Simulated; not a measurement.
Input of a run:

File input.yaml:

```yaml
crystal:
  lattice:
    - [-1.6815, 1.6815, 4.296]
    - [1.6815, -1.6815, 4.296]
    - [1.6815, 1.6815, -4.296]
  atoms:
    - { symbol: Au, position: [0.65, 0.65, 0.0] }
    - { symbol: Au, position: [0.35, 0.35, 0.0] }
    - { symbol: Mn, position: [0.0, 0.0, 0.0], spin: 5.5 }
hamiltonian:
  xc: pbe
  pseudopotentials: { kind: paw }
magnetization:
  spin_polarized: true
kpoints:
  mp_grid: { grid: [11, 11, 11] }
scf:
  occupations: { method: fermi_dirac, width: 0.05 }
output:
  forces: true
  stress: true
  eigenvalues: true
  write_density: true
  write_potential: true
  elf: true
  volumetric_format: npy
```

Potentials or basis: built-in PAW.

The run is started by

```sh
$ dft run input.yaml --threads 2 --pin off --max-ram 5120MiB --backend cpu --events-out ev --progress --plain --runs-dir out
```

**Question.** Estimate the net moment.

**Answer.** 4.01 μB per cell.

**Question.** What does it give for the pressure?

**Answer.** 9.1 GPa.

**Question.** Estimate the site moments.

**Answer.** Au +0.08; Mn +3.81 μB.

Stress tensor (GPa, compression positive):
```
 5.68  0.00  0.00
 0.00  5.68  0.00
 0.00  0.00 15.93
```

Caveat: forces of over 1 eV/Å show positions far from the minimum, so gaps and moduli don't describe the material at rest. Spin-orbit coupling is left out, which matters for the levels of Au.

Run time: the PBE single point behind this (3 atoms in its input) took 20 s (wall time) on 2 threads of Arm Neoverse V2, with a peak memory of 0.6 GiB. The host was shared, and the program was a development build.
